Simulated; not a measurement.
Relax this structure to zero stress and force, keeping its symmetry:

```
Ba Cd
1.0
     4.25197    0.00000    0.00000
     0.00000    4.25197    0.00000
     0.00000    0.00000    4.25197
Ba Cd
1 1
Direct
  0.00000 0.00000 0.00000
  0.50000 0.50000 0.50000
```

Level of theory: DFT PBE, scalar-relativistic, plane waves, PAW.

Cutoff 420 eV; k points 10×10×10 on the computed 2-atom cell (Γ-centred); Gaussian smearing, width 0.10 eV; no spin polarisation.

Problem. What does it relax to?

Solution. The volume increases by 0.34 Å³/atom to 38.78 Å³/atom, and the energy falls by 0.2 meV/atom. Final structure:
```
Ba Cd
1.0
     4.26448    0.00000    0.00000
     0.00000    4.26448    0.00000
     0.00000    0.00000    4.26448
Ba Cd
1 1
Direct
  0.00000 0.00000 0.00000
  0.50000 0.50000 0.50000
```

Timing: a run of the PBE cell relaxation behind this (2 atoms in its input) took 11 s of wall time on 2 threads of Arm Neoverse V1, with a peak memory of 0.35 GiB. The host was shared, and the program was a development build.
